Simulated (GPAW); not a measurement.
TiSe:

```
CELL_PARAMETERS angstrom
4.17836 0.00000 0.00000
0.00000 4.17836 0.00000
0.00000 0.00000 5.98442
ATOMIC_POSITIONS crystal
Se 0.00000 0.50000 0.76056
Se 0.50000 0.00000 0.23944
Ti 0.00000 0.00000 0.00000
Ti 0.50000 0.50000 0.00000
```

The cell comes from a database or a generator and needn't be the stable form of this composition.

- Program: GPAW 26.7.0
- Task: relaxation of cell and atoms
- Functional: PBEsol
- Dispersion: D4
- Potentials or basis: PAW data sets generated in the run's folder for this functional
- Cutoff: 600 eV
- Basis: pw
- k mesh: 5 × 5 × 4
- Occupations: fermi-dirac, width 0.05 eV
- Spin: no spin polarisation

At the start: pressure -3.8 GPa; volume 26.12 Å³/atom.

Task: How do energy, volume and symmetry change on relaxing?

Result: Over 13 steps the energy falls by 39.0 meV/atom and the volume is 21.09 Å³/atom (-19.3 %); space group P4/nmm (No. 129, to 0.05 Å).

The path:
| step | energy change (eV) | largest force (eV/Å) | pressure (GPa) | volume (Å³) |
| --- | --- | --- | --- | --- |
| 1 | 0.0000 | 0.3014 | -3.81 | 104.48 |
| 2 | -0.0165 | 0.1899 | -3.24 | 103.79 |
| 3 | -0.0476 | 0.3273 | -0.45 | 100.58 |
| 4 | -0.0502 | 0.3102 | -0.49 | 100.42 |
| 5 | -0.0879 | 0.0947 | -0.26 | 92.80 |
| 6 | -0.0912 | 0.0334 | -0.14 | 93.15 |
| 7 | -0.0978 | 0.0723 | 0.16 | 93.19 |
| 8 | -0.1123 | 0.2303 | 0.62 | 92.45 |
| 9 | -0.1337 | 0.3785 | 1.14 | 90.00 |
| 10 | -0.1461 | 0.3599 | 1.15 | 87.20 |
| 11 | -0.1536 | 0.2123 | 0.63 | 85.40 |
| 12 | -0.1555 | 0.0624 | 0.17 | 84.37 |
| 13 | -0.1561 | 0.0048 | -0.02 | 84.35 |

Final structure:
```
Se Ti
1.0
     4.10849    0.00000    0.00000
     0.00000    4.10849    0.00000
     0.00000    0.00000    4.99738
Se Ti
2 2
Direct
  0.00000 0.50000 0.71426
  0.50000 0.00000 0.28574
  0.00000 0.00000 0.00000
  0.50000 0.50000 0.00000
```

Caveat: the real-space grid changes only in steps as the cell moves; the volume moved by over 15 % at a fixed basis, so the end points are rough.

The PBEsol+D4 cell relaxation behind this (4 atoms in its input) took 3 min (wall time) on one thread of AMD EPYC 9R45 (Zen 5). The host was shared with other jobs.
